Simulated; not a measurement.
# SnPbS2: band edges up the ladder, part 3 of 3

Aim: the gap, band edges and levels at named points of SnPbS2.

unnamed code; DFT PBEsol, scalar-relativistic, plane waves, PAW. Steps at another level of theory say so in their titles or inputs.

## 6. The run at PBEsol on the hybrid's mesh

The input, input.yaml:

```yaml
crystal:
  lattice:
    - [4.0635940591, 0.0, 0.0]
    - [0.0, 4.2230543735, 0.0]
    - [0.0, 0.0, 11.3514700519]
  atoms:
    - { symbol: Sn, position: [0.5, 0.3681223035, 0.3749405772] }
    - { symbol: Sn, position: [0.5, 0.6318776965, 0.8749405772] }
    - { symbol: Pb, position: [0.0, 0.1470444762, 0.6143968803] }
    - { symbol: Pb, position: [0.0, 0.8529555238, 0.1143968803] }
    - { symbol: S, position: [0.0, 0.2229512489, 0.8600970302] }
    - { symbol: S, position: [0.0, 0.7770487511, 0.3600970302] }
    - { symbol: S, position: [0.5, 0.3019693165, 0.1505665124] }
    - { symbol: S, position: [0.5, 0.6980306835, 0.6505665124] }
basis:
  ecutwfc: 420
kpoints:
  mp_grid: { grid: [4, 4, 2] }
  band_path:
    path:
      - [0.0, 0.0, 0.0]
      - [0.5, 0.0, 0.0]
      - [0.5, 0.5, 0.0]
      - [0.0, 0.5, 0.0]
      - [0.0, 0.0, 0.5]
      - [0.5, 0.0, 0.5]
      - [0.5, 0.5, 0.5]
      - [0.0, 0.5, 0.5]
      - [0.0, 0.458333, 0.0]
      - [0.34375, 0.0, 0.0]
    npoints: 1
hamiltonian:
  xc: pbesol
scf:
  occupations: { method: gaussian, width: 0.02 }
  n_extra_bands: 7
output:
  forces: true
  stress: true
  eigenvalues: true
```

Run with:

```console
dft run input.yaml --threads 8 --pin off --max-ram 22528MiB --backend cpu --events-out ev --progress --plain --runs-dir out
```

The log of the run:

```text
Warning: RAYON_NUM_THREADS=8 ignored (pool sized by the plan → 8); use --threads N
scf.n_extra_bands = 7 over 40 filled bands (N_el = 80.0): the run solves 47 bands
Engine: dft, x86_64-unknown-linux-gnu
Pseudopotentials: kind: paw
Pseudopotential: Sn, paw, valence charge 14, recommended cutoff 420 eV (normal), Sn.paw
Pseudopotential: Pb, paw, valence charge 14, recommended cutoff 420 eV (normal), Pb.paw
Pseudopotential: S, paw, valence charge 6, recommended cutoff 420 eV (normal), S.paw
Functional definition: PBEsol
  exchange = pbesol_x
  correlation = pbesol_c
Crystal: 8 atoms, lattice volume = 194.800 Å³
Basis set: ecut = 420 eV, 3799 PW (Γ), exchange–correlation on 60×60×160 points (8 copies of the dense FFT grid, shifted against one another)
Bands: 47, of which v1, the nominal top of the filled ones, is band 40 counted from 1 (39 counted from 0)
Symmetry: 4 space group operations
Space group: Pmc21 (ITA 26), of the structure as read, at distance tolerance 5.8e-5 Å
k-points: 18 of 32
Non-local potential: Sn, projectors of the file, l = 0: 2, l = 1: 2, l = 2: 2, l = 3: 2
Non-local potential: Pb, projectors of the file, l = 0: 2, l = 1: 2, l = 2: 2, l = 3: 2
Non-local potential: S, projectors of the file, l = 0: 2, l = 1: 2, l = 2: 2
PAW form: soft (Blöchl's): semilocal exchange-correlation on the pseudo side does not see the compensation charge
PAW frozen core: Sn, regenerated for the run's functional, and the local potential with it (the file was generated under x = pbe(κ = 0.804, μ = 0.2195149727645171), c = pbe(β = 0.06672455060314922))
PAW frozen core: Pb, regenerated for the run's functional, and the local potential with it (the file was generated under x = pbe(κ = 0.804, μ = 0.2195149727645171), c = pbe(β = 0.06672455060314922))
PAW frozen core: S, regenerated for the run's functional, and the local potential with it (the file was generated under x = pbe(κ = 0.804, μ = 0.2195149727645171), c = pbe(β = 0.06672455060314922))
PAW one-centre angular grid: Sn, 590 points (default); XC on 64 Gauss nodes
PAW one-centre angular grid: Pb, 590 points (default); XC on 64 Gauss nodes
PAW one-centre angular grid: S, 110 points (default); XC on 64 Gauss nodes
Initial density: superposition of atomic densities (neutral atoms: chi_scale 0, normalization atom), corrected by the library's trained network
Initial wavefunctions: pseudopotential atomic-orbital guess
Functional: x = pbesol(κ = 0.804, μ = 0.12345679012345678), c = pbesol(β = 0.046)
SCF iter   1: F=—  HF=-38953.117146 eV  |F-HF|=—  |Δ(HF+E_count)|=         —  Δρ=5.28e-3  dr2=9.92e-2  ethr=1.77e-3  ⟨swp⟩=8.2  Hψ=3761  notcnv=0
preconditioner: auto → Resta (q_TF=auto, 2.352 Å⁻¹)  ε∞=3.5  [insulator: Δε(μ)=0.803 eV  Ē_g=14.920 eV  σ=0.020 eV  W_gap=1.00  n_scr=48 (ndim 8)  ℏωp=23.8 eV  f_vac=0.000  D(μ)=0.00/eV (n_scr^D=0)  ε∞_Penn≈3.5]
SCF iter   2: F=—  HF=-38953.089290 eV  |F-HF|=—  |Δ(HF+E_count)|=   2.79e-2  Δρ=1.59e-3  dr2=5.85e-3  ethr=1.24e-4  ⟨swp⟩=2.2  Hψ=1278  notcnv=0  defer=37
SCF iter   3: F=—  HF=-38953.087993 eV  |F-HF|=—  |Δ(HF+E_count)|=   1.30e-3  Δρ=5.81e-4  dr2=6.73e-4  ethr=7.32e-6  ⟨swp⟩=2.2  Hψ=1542  notcnv=0  defer=37
SCF iter   4: F=—  HF=-38953.088002 eV  |F-HF|=—  |Δ(HF+E_count)|=   9.43e-6  Δρ=1.70e-4  dr2=6.52e-5  ethr=8.41e-7  ⟨swp⟩=2.0  Hψ=1248  notcnv=0  defer=37
SCF iter   5: F=—  HF=-38953.088111 eV  |F-HF|=—  |Δ(HF+E_count)|=   1.09e-4  Δρ=3.18e-5  dr2=1.76e-6  ethr=8.15e-8  ⟨swp⟩=2.4  Hψ=1542  notcnv=0  defer=37
SCF iter   6: F=—  HF=-38953.088112 eV  |F-HF|=—  |Δ(HF+E_count)|=   1.14e-6  Δρ=7.98e-6  dr2=1.24e-7  ethr=2.20e-9  ⟨swp⟩=2.0  Hψ=1511  notcnv=0  defer=37
SCF iter   7: F=-38953.088112 eV  HF=-38953.088112 eV  |F-HF|=4.79e-9  |Δ(HF+E_count)|=   9.51e-8  Δρ=2.01e-6  dr2=1.12e-8  ethr=1.25e-10  ⟨swp⟩=10.8  Hψ=3557  notcnv=0
SCF 1 converged in 7 iterations: F = -38953.088112 eV  dr2 = 1.12e-8
NSCF: frozen V_eff on 10 k-points
SCF converged after 7 iterations
Free energy (F): -38953.088112 eV
Harris-Foulkes:  -38953.088112 eV  (|F-HF|=4.79e-9)
Internal energy: -38953.088112 eV  (E = F + TS)
E sigma→0 (E₀):  -38953.088112 eV
Fermi energy:    8.922411 eV
--- Per-component energies (eV) ---
  E_band       = -292.279496
  E_kinetic    = 1373.054853
  E_local      = -4510.884007  (includes V_loc(G=0)·N_el)
  E_nonlocal   = 758.093863
  E_hartree    = 2142.653695
  E_xc         = -1582.721219
  E_vxc        = -810.246893  (∫ρ·V_xc dr)
  E_paw        = -30970.909653  (= ΣΔE_a)
  E_vpaw       = -1387.605990  (= ΣTr[D̂ρ^β])
  E_aug_tail   = 0.000098  (compensation charges beyond the density's cutoff)
  E_ewald      = -6163.317452
  E_core_change = 0.941710  (= ΣΔE_core)
  E_smearing   = -0.000000  (= −TS)
  E_closure    = 0.000000  (closes the sum)
  Σ components = -38953.088112   (vs F -38953.088112, Δ=0.00e0)
--- Forces (eV/Å), atoms counted from 1 ---
  atom   1  Sn    -0.00000000     0.01693288    -0.03328827
  atom   2  Sn     0.00000000    -0.01693288    -0.03328827
  atom   3  Pb     0.00000000    -0.01405051     0.02725347
  atom   4  Pb    -0.00000000     0.01405051     0.02725347
  atom   5  S     -0.00000000     0.02263360    -0.00183133
  atom   6  S      0.00000000    -0.02263360    -0.00183133
  atom   7  S      0.00000000    -0.01604703     0.00784568
  atom   8  S     -0.00000000     0.01604703     0.00784568
  max |Σ_I F_I| component: 4.09e-5 eV/Å
--- Stress (GPa, compression-positive) ---
       -0.016559      -0.000000       0.000000
       -0.000000      -0.250896      -0.000000
        0.000000      -0.000000       0.182824
  P = ⅓ Tr σ = -0.0282 GPa (-0.282 kbar)
--- Band table (eV; the first three rows and the last of 18) ---
  k-point 0: bands = ["-12.6006", "-12.5993", "-12.5850", "-12.5850", "-12.5760", "-12.5746", "-12.5370", "-12.5369", "-12.5265", "-12.5265", "-8.2138", "-8.2020", "-8.1547", "-8.1547", "-8.1204", "-8.1201", "-8.1061", "-8.1047", "-8.1024", "-8.1023", "-5.2781", "-4.8762", "-4.0105", "-3.3629", "0.7595", "1.4302", "3.1537", "3.3367", "3.6401", "4.9829", "5.0937", "5.1694", "5.4324", "5.6642", "6.0704", "6.4654", "6.6382", "6.8955", "7.6591", "7.7636", "9.3524", "11.4774", "11.6573", "12.3260", "12.4474", "12.5179", "13.1492"]
  k-point 1: bands = ["-12.6000", "-12.6000", "-12.5850", "-12.5850", "-12.5753", "-12.5753", "-12.5369", "-12.5369", "-12.5265", "-12.5265", "-8.2079", "-8.2079", "-8.1547", "-8.1547", "-8.1202", "-8.1202", "-8.1054", "-8.1054", "-8.1023", "-8.1023", "-5.1203", "-5.1203", "-3.6451", "-3.6451", "1.0010", "1.0010", "3.3479", "3.3479", "4.4396", "4.4396", "5.1558", "5.1558", "5.4501", "5.4501", "6.2517", "6.2517", "6.4056", "6.4056", "7.7506", "7.7506", "11.1546", "11.1546", "11.6495", "11.6495", "12.7808", "12.7808", "12.9107"]
  k-point 2: bands = ["-12.5998", "-12.5985", "-12.5884", "-12.5884", "-12.5677", "-12.5666", "-12.5370", "-12.5369", "-12.5285", "-12.5284", "-8.2027", "-8.1914", "-8.1330", "-8.1326", "-8.1324", "-8.1308", "-8.1132", "-8.1118", "-8.1058", "-8.1048", "-4.9446", "-4.5752", "-3.9115", "-3.4183", "-0.0317", "0.7677", "1.9919", "2.5520", "3.6939", "5.4043", "5.4098", "5.7947", "6.1189", "6.3435", "6.3797", "6.8207", "7.0069", "7.4710", "7.7016", "8.0259", "9.6455", "10.0586", "11.0337", "11.0806", "11.6569", "12.0647", "12.1072"]
  k-point 17: bands = ["-12.6165", "-12.6165", "-12.5749", "-12.5749", "-12.5564", "-12.5564", "-12.5461", "-12.5461", "-12.5239", "-12.5239", "-8.2623", "-8.2623", "-8.1422", "-8.1422", "-8.1294", "-8.1294", "-8.1130", "-8.1130", "-8.0674", "-8.0674", "-3.5408", "-3.5408", "-3.4937", "-3.4937", "0.8154", "0.8154", "1.8309", "1.8309", "3.5648", "3.5648", "3.7307", "3.7307", "4.6006", "4.6006", "4.6809", "4.6809", "6.6685", "6.6685", "6.7705", "6.7705", "11.1119", "11.1119", "11.3581", "11.3581", "13.1868", "13.1868", "13.3586"]
```

It took 3.1 s on 8 threads of Intel Xeon Platinum 8259CL at 2.50GHz (Skylake/Cascade Lake), shared host; peak memory 0.82 GiB.

Levels at named points, in eV from the top of the last band filled by count:

| point | band 38 | band 39 | band 40 | band 41 | band 42 | band 43 |
| --- | --- | --- | --- | --- | --- | --- |
| Γ | -1.61 | -0.84 | -0.74 | 0.85 | 2.98 | 3.16 |
| X | -0.90 | -0.75 | -0.46 | 1.21 | 1.24 | 1.35 |
| S | -2.51 | -1.68 | -1.35 | 2.79 | 2.84 | 2.98 |
| Y | -0.86 | -0.43 | -0.01 | 1.36 | 1.39 | 1.65 |
| Z | -2.10 | -0.75 | -0.75 | 2.65 | 2.65 | 3.15 |
| U | -1.07 | -0.68 | -0.68 | 1.46 | 1.46 | 1.60 |
| R | -1.83 | -1.73 | -1.73 | 2.61 | 2.61 | 2.86 |
| T | -0.84 | -0.09 | -0.09 | 1.31 | 1.31 | 1.82 |
| top* | -0.86 | -0.40 | 0.00 | 1.19 | 1.45 | 1.67 |
| bottom* | -1.01 | -0.87 | -0.14 | 0.68 | 1.64 | 1.90 |

* Points where the relaxation's level has its edges, typed into the path; another level's edges can lie beside them.

## 7. Levels with HSE06

Changes to input.yaml since step 6:

```diff
@@ -32,9 +32,11 @@
 hamiltonian:
-  xc: pbesol
+  xc: hse06
 scf:
-  occupations: { method: gaussian, width: 0.02 }
+  occupations: { method: fixed }
   n_extra_bands: 7
 output:
-  forces: true
-  stress: true
   eigenvalues: true
+  write_density: true
+  write_potential: true
+  elf: true
+  volumetric_format: npy
```

Run with:

```console
dft run input.yaml --threads 8 --pin off --max-ram 22528MiB --backend cpu --events-out ev --progress --plain --runs-dir out
```

The log of the run:

```text
Warning: RAYON_NUM_THREADS=8 ignored (pool sized by the plan → 8); use --threads N
scf.n_extra_bands = 7 over 40 filled bands (N_el = 80.0): the run solves 47 bands
[... 5 set-up lines as earlier in the session ...]
Functional definition: HSE06
  parameter a = 0.25
  parameter omega = 0.11/bohr
  exchange = pbe_x - a*pbe_x_sr(omega) + a*exact_x_sr(omega)
  correlation = pbe_c
davidson cushion auto → on  (no smearing: the cushion is to keep the highest requested band from converging to the state above it; pin scf.eigensolver.cushion to override)
Crystal: 8 atoms, lattice volume = 194.800 Å³
Basis set: ecut = 420 eV, 3799 PW (Γ)
Bands: 47, of which v1, the nominal top of the filled ones, is band 40 counted from 1 (39 counted from 0)
[... 2 set-up lines as earlier in the session ...]
k-points: 18 of 32
[... 12 set-up lines as earlier in the session ...]
Functional: x = pbe(κ = 0.804, μ = 0.2195149727645171), c = pbe(β = 0.06672455060314922), warm-up for x = pbe(κ = 0.804, μ = 0.2195149727645171) + 0.25 (exact − pbe) at short range (hse, ω = 0.20786987370883472 Å⁻¹), c = pbe(β = 0.06672455060314922); HSE06 as pw.x's `hse` composes it (authors' and Libxc's form: `xc: wpbeh`)
SCF iter   1: F=—  HF=-39473.293245 eV  |F-HF|=—  |Δ(HF+E_count)|=         —  Δρ=1.62e-3  dr2=5.30e-3  ethr=1.77e-3  ⟨swp⟩=9.4  Hψ=3908  notcnv=0
preconditioner: auto → none  [insulator: Δε(μ)=0.900 eV  Ē_g=15.051 eV  n_scr=48 (ndim 8)  ℏωp=23.8 eV  f_vac=0.000]
SCF iter   2: F=—  HF=-39473.295910 eV  |F-HF|=—  |Δ(HF+E_count)|=   2.67e-3  Δρ=7.41e-4  dr2=1.65e-3  ethr=6.63e-6  ⟨swp⟩=5.9  Hψ=3171  notcnv=0  defer=1
SCF iter   3: F=—  HF=-39473.295834 eV  |F-HF|=—  |Δ(HF+E_count)|=   7.57e-5  Δρ=4.11e-4  dr2=2.35e-4  ethr=2.06e-6  ⟨swp⟩=3.8  Hψ=2221  notcnv=0
SCF iter   4: F=-39473.296024 eV  HF=-39473.296007 eV  |F-HF|=1.71e-5  |Δ(HF+E_count)|=   1.72e-4  Δρ=1.59e-4  dr2=3.87e-5  ethr=2.94e-7  ⟨swp⟩=3.1  Hψ=2245  notcnv=0
SCF 1 stopped early in 4 iterations: F = -39473.296024 eV  dr2 = 3.87e-5
[... 2 set-up lines as earlier in the session ...]
Functional: x = pbe(κ = 0.804, μ = 0.2195149727645171) + 0.25 (exact − pbe) at short range (hse, ω = 0.20786987370883472 Å⁻¹), c = pbe(β = 0.06672455060314922); HSE06 as pw.x's `hse` composes it (authors' and Libxc's form: `xc: wpbeh`)
Exchange kernel: α = 0.2500, screened, ω = 0.2079 Å⁻¹, Wigner–Seitz truncation, v(0) = 1040.5700 eV·Å³, q-mesh 4×4×2, nearest image of the exchange supercell L = 16.25 Å, pair-density grid 20×20×50, without the augmentation charges, whose exchange is taken in its separable form by FFT convolution over the k-point mesh (sized by the pseudopotential files, 30×30×80 at the most), smooth part of the exact exchange by density-matrix convolution
Frozen-core exchange: fock
SCF iter   1: F=—  HF=-39490.813727 eV  |F-HF|=—  |Δ(HF+E_count)|=         —  Δρ=5.66e-3  dr2=4.55e-2  ethr=4.84e-7  ⟨swp⟩=8.6  Hψ=5344  notcnv=0
preconditioner: auto → none  [insulator: Δε(μ)=1.296 eV  Ē_g=16.961 eV  n_scr=48 (ndim 8)  ℏωp=23.8 eV  f_vac=0.000]
SCF iter   2: F=—  HF=-39490.799075 eV  |F-HF|=—  |Δ(HF+E_count)|=   1.47e-2  Δρ=2.04e-3  dr2=7.83e-3  ethr=4.84e-7  ⟨swp⟩=5.1  Hψ=3650  notcnv=0
SCF iter   3: F=—  HF=-39490.821161 eV  |F-HF|=—  |Δ(HF+E_count)|=   2.21e-2  Δρ=1.12e-3  dr2=2.83e-3  ethr=4.84e-7  ⟨swp⟩=5.0  Hψ=3542  notcnv=0
SCF iter   4: F=—  HF=-39490.820316 eV  |F-HF|=—  |Δ(HF+E_count)|=   8.45e-4  Δρ=2.04e-4  dr2=1.77e-4  ethr=4.84e-7  ⟨swp⟩=4.0  Hψ=3021  notcnv=0
SCF iter   5: F=—  HF=-39490.820822 eV  |F-HF|=—  |Δ(HF+E_count)|=   5.06e-4  Δρ=1.72e-4  dr2=6.70e-5  ethr=1.35e-7  ⟨swp⟩=4.7  Hψ=2651  notcnv=0
iter 6 solved again at ethr=2.71e-9 eV; its pass at ethr=7.75e-8 eV (dr2=2.17e-6 eV) is discarded
SCF iter   6: F=-39490.820805 eV  HF=-39490.820806 eV  |F-HF|=7.01e-7  |Δ(HF+E_count)|=   1.62e-5  Δρ=4.15e-5  dr2=6.98e-6  ethr=2.71e-9  ⟨swp⟩=4.1  Hψ=4586  notcnv=0
SCF 2 stopped early in 6 iterations: F = -39490.820805 eV  dr2 = 6.98e-6
hybrid outer 1: dexx = +2.655e-2 eV, tail = 1.56e-4 eV
Exchange kernel: α = 0.2500, screened, ω = 0.2079 Å⁻¹, Wigner–Seitz truncation, v(0) = 1040.5700 eV·Å³, q-mesh 4×4×2, nearest image of the exchange supercell L = 16.25 Å, pair-density grid 20×20×50, without the augmentation charges, whose exchange is taken in its separable form by FFT convolution over the k-point mesh (sized by the pseudopotential files, 30×30×80 at the most), smooth part of the exact exchange by density-matrix convolution
Frozen-core exchange: fock
SCF iter   1: F=—  HF=-39490.819846 eV  |F-HF|=—  |Δ(HF+E_count)|=         —  Δρ=3.67e-5  dr2=3.98e-6  ethr=9.75e-7  ⟨swp⟩=3.5  Hψ=1937  notcnv=0
preconditioner: auto → none  [insulator: Δε(μ)=1.304 eV  Ē_g=16.954 eV  n_scr=48 (ndim 8)  ℏωp=23.8 eV  f_vac=0.000]
SCF iter   2: F=—  HF=-39490.819853 eV  |F-HF|=—  |Δ(HF+E_count)|=   6.83e-6  Δρ=1.94e-5  dr2=6.35e-7  ethr=4.41e-9  ⟨swp⟩=5.0  Hψ=3274  notcnv=0
SCF iter   3: F=-39490.819853 eV  HF=-39490.819853 eV  |F-HF|=2.14e-9  |Δ(HF+E_count)|=   9.51e-8  Δρ=9.05e-6  dr2=8.91e-8  ethr=5.92e-10  ⟨swp⟩=2.2  Hψ=1878  notcnv=0
SCF 3 converged in 3 iterations: F = -39490.819853 eV  dr2 = 8.91e-8
hybrid outer 2: dexx = +2.607e-6 eV, tail = 2.57e-7 eV, Δε = 3.16e-3 eV (about 2.06e-4 eV left of the loop's levels)
NSCF: frozen V_eff on 10 k-points
hybrid SCF converged: 2 outer / 9 inner (+4 warm-up), last move |dexx| = 2.61e-6 eV, tail = 2.57e-7 eV
Stability not checked: this state was not tested for a lower state beside it, because the functional holds exact exchange (a hybrid, or Hartree-Fock), whose exchange loop this test does not read (fock_operator; see scf.lower_state_search)
Free energy (F): -39490.819852 eV
Frozen-core exchange: fock
Harris-Foulkes:  -39490.819852 eV  (|F-HF|=2.14e-9)
Internal energy: -39490.819852 eV  (E = F + TS)
E sigma→0 (E₀):  -39490.819852 eV
Fermi energy:    8.412542 eV
--- Per-component energies (eV) ---
  E_band       = -412.870476
  E_kinetic    = 1371.018304
  E_local      = -4500.914789  (includes V_loc(G=0)·N_el)
  E_nonlocal   = 747.280266
  E_hartree    = 2150.648550
  E_xc         = -1266.239610
  E_vxc        = -648.368541  (∫ρ·V_xc dr)
  E_exx        = -180.307898  (= α·E_x^exact, valence–valence)
  E_paw        = -31649.793504  (= ΣΔE_a)
  E_vpaw       = -1322.564978  (= ΣTr[D̂ρ^β])
  E_aug_tail   = 0.000104  (compensation charges beyond the density's cutoff)
  E_ewald      = -6163.317452
  E_core_change = 0.806175  (= ΣΔE_core)
  E_smearing   = -0.000000  (= −TS)
  E_closure    = -0.000000  (closes the sum)
  Σ components = -39490.819852   (vs F -39490.819852, Δ=0.00e0)
--- Band table (eV; the first three rows and the last of 18) ---
  k-point 0: bands = ["-15.0085", "-15.0073", "-14.9985", "-14.9985", "-14.9769", "-14.9755", "-14.9294", "-14.9294", "-14.9163", "-14.9163", "-10.2391", "-10.2266", "-10.1646", "-10.1646", "-10.1414", "-10.1412", "-10.1157", "-10.1141", "-10.1114", "-10.1110", "-7.0273", "-6.5997", "-5.6691", "-4.9865", "-0.0893", "0.7366", "2.4983", "2.7348", "2.9570", "4.3397", "4.4602", "4.5274", "4.8162", "5.0951", "5.5175", "5.9294", "6.1151", "6.4924", "7.3005", "7.4314", "9.7159", "12.0025", "12.1901", "12.8828", "13.0477", "13.0991", "13.7714"]
  k-point 1: bands = ["-15.0079", "-15.0079", "-14.9985", "-14.9985", "-14.9762", "-14.9762", "-14.9294", "-14.9294", "-14.9163", "-14.9163", "-10.2328", "-10.2328", "-10.1646", "-10.1646", "-10.1413", "-10.1413", "-10.1149", "-10.1149", "-10.1112", "-10.1112", "-6.8589", "-6.8589", "-5.2840", "-5.2840", "0.2012", "0.2012", "2.7562", "2.7562", "3.7919", "3.7919", "4.5242", "4.5242", "4.8990", "4.8990", "5.7245", "5.7245", "5.8695", "5.8695", "7.3899", "7.3899", "11.6419", "11.6419", "12.1650", "12.1650", "13.4053", "13.4053", "13.5430"]
  k-point 2: bands = ["-15.0078", "-15.0066", "-15.0026", "-15.0026", "-14.9687", "-14.9675", "-14.9295", "-14.9294", "-14.9182", "-14.9181", "-10.2265", "-10.2142", "-10.1565", "-10.1561", "-10.1435", "-10.1424", "-10.1219", "-10.1207", "-10.1148", "-10.1137", "-6.6730", "-6.2797", "-5.5757", "-5.0515", "-0.9803", "-0.0420", "1.1784", "1.8249", "2.9428", "4.8050", "4.8255", "5.2151", "5.6453", "5.8041", "5.8348", "6.3047", "6.6297", "7.1194", "7.4318", "7.8074", "10.0663", "10.4687", "11.5232", "11.5524", "12.1832", "12.6183", "12.6472"]
  k-point 17: bands = ["-15.0323", "-15.0323", "-14.9821", "-14.9821", "-14.9579", "-14.9579", "-14.9388", "-14.9388", "-14.9136", "-14.9136", "-10.2953", "-10.2953", "-10.1645", "-10.1645", "-10.1386", "-10.1386", "-10.1218", "-10.1218", "-10.0787", "-10.0787", "-5.1783", "-5.1783", "-5.1372", "-5.1372", "0.0680", "0.0680", "1.0184", "1.0184", "2.8261", "2.8261", "3.0180", "3.0180", "3.9488", "3.9488", "4.0518", "4.0518", "6.1680", "6.1680", "6.3380", "6.3380", "11.5807", "11.5807", "11.8522", "11.8522", "13.8488", "13.8488", "14.0357"]
```

It took 90 s on 8 threads of Intel Xeon Platinum 8259CL at 2.50GHz (Skylake/Cascade Lake), shared host; peak memory 4.4 GiB.

Levels at named points, in eV from the top of the last band filled by count:

```
  point  band 38  band 39  band 40  band 41  band 42  band 43
      Γ    -1.92    -1.11    -0.98     1.30     3.59     3.78
      X    -1.14    -0.81    -0.61     1.70     1.71     1.80
      S    -2.91    -2.08    -1.65     3.38     3.43     3.55
      Y    -1.03    -0.43     0.00     1.83     1.87     2.16
      Z    -2.54    -1.02    -1.02     3.23     3.23     3.75
      U    -1.30    -0.78    -0.78     1.92     1.92     2.09
      R    -2.24    -2.07    -2.07     3.17     3.17     3.44
      T    -1.04    -0.12    -0.12     1.78     1.78     2.33
   top*    -1.02    -0.41    -0.01     1.67     1.92     2.16
bottom*    -1.29    -1.02    -0.23     1.14     2.19     2.39
```

* Points where the relaxation's level has its edges, typed into the path; another level's edges can lie beside them.

## 8. The ladder

```
                      level  k mesh  gap (eV)  least direct gap (eV)              top at           bottom at  CPU time (s)
PBEsol on the hybrid's mesh   4×4×2      0.68                   0.83  (0.00, 0.46, 0.00)  (0.34, 0.00, 0.00)            20
                      HSE06   4×4×2      1.14                   1.38                   Y  (0.34, 0.00, 0.00)           610
```

Gaps are by band count over the mesh and the named points; a gap of 0 means that the bands overlap or touch.

## 9. What came out

The summary covers parts 1 to 3. Changes of volume or cell count from the first structure of part 1.

| quantity | value |
| --- | --- |
| relaxed cell | a = 4.064 Å, b = 4.223 Å, c = 11.351 Å, α = 90.00°, β = 90.00°, γ = 90.00° |
| space group (0.01 Å) | Pmc2_1 (No. 26) |
| volume | 24.35 Å³/atom |
| formation energy (elements from runs with the same settings, not shown) | -0.51 eV/atom |
| gap, HSE06 | 1.14 eV, indirect |

In words: The cell shrank by 8.2 % in volume on relaxing. The shape changed too: the edges of the input's cell moved by -0.9, -4.6, -3.0 %. At HSE06 the gap is 1.14 eV, from Y to (0.34, 0.00, 0.00). Spin-orbit coupling is left out, which matters for the bands of Pb.
